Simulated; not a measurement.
## BN: the effect of functional

BN:

```
CELL_PARAMETERS angstrom
2.55723 0.00000 0.00000
-1.27116 2.21891 0.00000
-0.64303 -1.10946 3.08182
ATOMIC_POSITIONS crystal
N 0.66851 0.33238 0.98500
B 0.97964 0.98350 0.00181
```

The cell comes from a database or a generator and needn't be the stable form of this composition.

The cell isn't the ideal one: volume scaled by 1.06.

Alike in all runs:

- Program: an electronic-structure code
- Task: single point
- Potentials or basis: all-electron LAPW, scalar-relativistic
- Basis error allowed: 0.001 eV/atom
- k mesh: 13 × 13 × 9
- Occupations: fermi-dirac, width 0.05 eV
- Spin: no spin polarisation

```tsv
functional	cutoff	gap on the mesh (eV)	pressure (GPa)	largest force (eV/Å)
LDA	540 eV (chosen from the basis error)	?	?	?
PBEsol	538 eV (chosen from the basis error)	2.74	-12.6	2.40
r2SCAN	537 eV (chosen from the basis error)	3.30	-13.6	2.40
```

Problem. What does the run with functional LDA give?

Solution. gap on the mesh 2.67 eV; pressure -17.5 GPa; largest force 2.37 eV/Å.

Caveats: an odd mesh through Γ misses points on the zone boundary, where band edges often lie; forces of over 1 eV/Å show positions far from the minimum, so gaps and moduli don't describe the material at rest.

Wall times with 2 atoms in the input: PBEsol single point, 33 s; LDA single point, 33 s; r2SCAN single point, 34 s. They ran on one thread of AMD EPYC 9R45 (Zen 5). Launch command: `dft run input.yaml --threads 1 --pin off --max-ram 3072MiB --backend cpu --events-out ev --progress --plain --runs-dir out`. Each time covers all that its run computed. The hosts were shared, and the program was a development build.
